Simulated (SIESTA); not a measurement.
Input of a SIESTA 5.4.2 run:

TiO.fdf

```
SystemName                      TiO
SystemLabel                     TiO
NumberOfSpecies                 2
NumberOfAtoms                   2
%block ChemicalSpeciesLabel
  1  22 Ti
  2   8 O
%endblock ChemicalSpeciesLabel

UseStructFile                   true

%block kgrid.MonkhorstPack
   10   0   0  0.5
    0  10   0  0.5
    0   0   8  0.5
%endblock kgrid.MonkhorstPack
XC.Functional                   GGA
XC.Authors                      PBEsol
PAO.BasisSize                   SZP
PAO.EnergyShift                 0.0075 Ry
Mesh.Cutoff                     800 Ry
OccupationFunction              FD
ElectronicTemperature           0.05 eV
MaxSCFIterations                120
SCF.MustConverge                false
SCF.Mixer.Method                Pulay
SCF.Mixer.Weight                0.25
SCF.Mixer.History               8
SCF.DM.Tolerance                5.0e-05
SCF.H.Tolerance                 1.0e-03 eV
WriteForces                     true
Charge.Mulliken                 end
%block PolarizationGrids
  22 6 5 yes
  6 22 5 yes
  6 6 18 yes
%endblock PolarizationGrids
```

TiO.STRUCT_IN

```
   3.0310000000     0.0000000000     0.0000000000
  -1.5155000000     2.6249229989     0.0000000000
   0.0000000000     0.0000000000     3.2377000000
2
1  22    0.6666666667     0.3333333333     0.0000000000
2   8    0.0000000000     0.0000000000     0.5000000000
```

Potentials or basis: PseudoDojo 0.4 standard (PBEsol files), SZP (energy shift 0.0075 Ry).

Launch:

```console
$ siesta TiO.fdf > TiO.out 2>&1
```

Task: Predict the band gap on the k mesh.

Result: 0.28 eV, direct.

Task: Predict the pressure.

Result: -41.2 GPa.

Stress tensor (GPa, compression positive):
```
-33.40  -0.04   0.00
 -0.04 -33.44   0.00
  0.00   0.00 -56.89
```

Caveat: the pressure on the cell as given is tens of GPa; the basis of atomic orbitals isn't converged, which shifts pressures, moduli and gaps. Expect the measured gap to be larger: semilocal functionals such as PBEsol lack the derivative discontinuity.

Cost: the SIESTA run behind this (2 atoms in its input) took 21 s of wall time on one thread of Arm Neoverse V2. The host was shared with other jobs.
